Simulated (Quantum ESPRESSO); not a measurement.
The system is YZn.

```xyz
2
Lattice="0.0000 2.9630 2.9630 2.9630 0.0000 2.9630 2.9630 2.9630 0.0000" Properties=species:S:1:pos:R:3 pbc="T T T"
Y     0.0000    0.0000    0.0000
Zn    2.9630    2.9630    2.9630
```

The cell comes from a database or a generator and needn't be the stable form of this composition.

- Program: Quantum ESPRESSO 7.5
- Task: single point
- Functional: PBE
- Potentials or basis: SSSP 1.3 efficiency PBE
- Cutoff: 748 eV
- Density cutoff: 5987 eV
- k mesh: 8 × 8 × 8
- Occupations: fermi-dirac, width 0.05 eV
- Spin: no spin polarisation

On this cell: pressure -0.2 GPa; largest force zero by symmetry; band gap on the k mesh none (metal or under the smearing width).

The same run follows on a disturbed copy (atoms moved at random, drawn with an rms of 0.05 Å):

```
Y Zn
1.0
     0.00000    2.96299    2.96299
     2.96299    0.00000    2.96299
     2.96299    2.96299    0.00000
Y Zn
1 1
Direct
  0.00675 0.99076 0.00456
  0.51287 0.48906 0.49591
```

Question: What changes?

Answer: The energy (extrapolated to zero smearing) moves by +0.9 meV/atom; pressure -0.2 GPa; largest force 0.106 eV/Å; band gap on the k mesh none (metal or under the smearing width).

Forces on the atoms (eV/Å):
```
Y   -0.095 -0.023  0.040
Zn   0.095  0.023 -0.040
```

Timing: of two timed runs behind this (PBE single point; inputs of 2 atoms), the shorter took 25 s of wall time and the longer 2.1 min, on one thread of Intel Xeon Platinum 8488C (Sapphire Rapids). Launch command of the longer: `OMP_NUM_THREADS=1 pw.x -in pw.in > pw.out`. The hosts were shared, so the times are rough.
